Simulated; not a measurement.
Computed with DFT PBEsol, scalar-relativistic, plane waves, PAW.

Cutoff 420 eV; k points 6×6×6 on the computed 2-atom cell (Γ-centred); Gaussian smearing, width 0.02 eV; no spin polarisation.

Structure with the computed forces (eV/Å) in the last three columns:

```xyz
2
Lattice="-0.0266 3.4803 3.2858 3.3629 -0.0118 3.2710 3.3975 3.5000 -0.0464" Properties=species:S:1:pos:R:3:forces:R:3 pbc="T T T" pressure_GPa=-1.39
Ca    0.1522    0.0322   -0.2023   -1.1260   -1.1500    1.2200
Se    4.8981    5.1942    5.0851    1.1260    1.1500   -1.2200
```

Stress tensor (GPa, compression positive):

```
-1.48  3.15 -1.62
 3.15 -0.55 -2.33
-1.62 -2.33 -2.14
```

This zinc-blende form isn't the usual stable structure of the compound.

The PBEsol single point behind this (2 atoms in its input) took 24 s of wall time on one thread (processor not recorded). The program was a development build.
